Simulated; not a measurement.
# TiH₂ under compression: one row to predict

It was relaxed at this level from a cell as deposited in COD.

The calculation used DFT PBE, scalar-relativistic, plane waves, PAW. The final run on the 3-atom cell used 420 eV, a Γ-centred 20×20×20 mesh, 0.10 eV smearing and no spin polarisation.

```cif
data_structure
_symmetry_space_group_name_H-M 'I4/mmm'
_symmetry_Int_Tables_number 139
_cell_length_a 3.2027
_cell_length_b 3.2027
_cell_length_c 4.2052
_cell_angle_alpha 90.000
_cell_angle_beta 90.000
_cell_angle_gamma 90.000
_cell_volume 43.13
loop_
_atom_site_label
_atom_site_type_symbol
_atom_site_symmetry_multiplicity
_atom_site_Wyckoff_symbol
_atom_site_fract_x
_atom_site_fract_y
_atom_site_fract_z
_atom_site_occupancy
Ti1 Ti 2 a 0.00000 0.00000 0.00000 1
H1 H 4 d 0.00000 0.50000 0.25000 1
```

The cell was set to several volumes, with shape and atoms relaxed at each where symmetry leaves them free. Pressure is positive in compression, and energies count from the lowest row. No row has a gap on its mesh.

```
row  V (Å³/atom)  P (GPa)  ΔE (meV/atom)
  1        6.326    22.61           54.6
  2        6.542    15.66           29.0
  3        6.758        ?              ?
  4        6.973     4.47            2.8
  5        7.189     0.00            0.0
  6        7.405    -3.89            2.8
  7        7.620    -7.22           10.5
  8        7.908   -10.99           27.1
```

Task: Find B = −V·ΔP/ΔV from rows 4 and 6 and from rows 1 and 2, and from the two its slope B′ and its value B0 at zero pressure.

Result: Rows 4 and 6 give −(6.973 + 7.405)/2 × (-3.89 − (4.47))/(7.405 − 6.973) = 139.1 GPa at a mean pressure of 0.29 GPa. Rows 1 and 2 give −(6.326 + 6.542)/2 × (15.66 − (22.61))/(6.542 − 6.326) = 207.0 GPa at a mean pressure of 19.13 GPa. So B′ = (207.0 − 139.1)/(19.13 − (0.29)) = 3.60 and B0 = 139.1 − 3.60 × (0.29) = 138.1 GPa. A third-order Birch–Murnaghan fit to all the energies gives B0 = 139.2 GPa and B′ = 3.8.

Task: Estimate the pressure and energy of row 3.

Result: From row 5, V0 = 7.189 × (1 + (0.00)/138.1) = 7.189 Å³/atom. Murnaghan's form P = (B0/B′)·[(V0/V)^B′ − 1] gives (138.1/3.60) × [(7.189/6.758)^3.60 − 1] = 9.56 GPa; the computed pressure is 9.66 GPa, so the estimate is off by -0.10 GPa. The work of compression from row 4, with the mean of the two pressures, gives ΔE = 2.8 + (9.56 + 4.47)/2 × (6.973 − 6.758)/160.2 × 1000 = 12.2 meV/atom (1 eV/Å³ = 160.2 GPa); the computed value is 12.1 meV/atom.

All volumes keep the k mesh of the relaxed cell. A later test with randomly moved atoms came back to the same energy, though modes that don't fit the test's cell weren't probed.

Wall-clock times with 3 atoms in the input, where recorded: PBE fixed-volume relaxation (7 runs), 28 to 37 s each; PBE cell relaxation, 49 s. They ran on one thread of Arm Neoverse V2. Launch command: `dft run input.yaml --threads 1 --pin off --max-ram 2560MiB --backend cpu --events-out ev --progress --plain --runs-dir out`. This isn't a like-for-like benchmark. The hosts were shared, and the program was a development build.
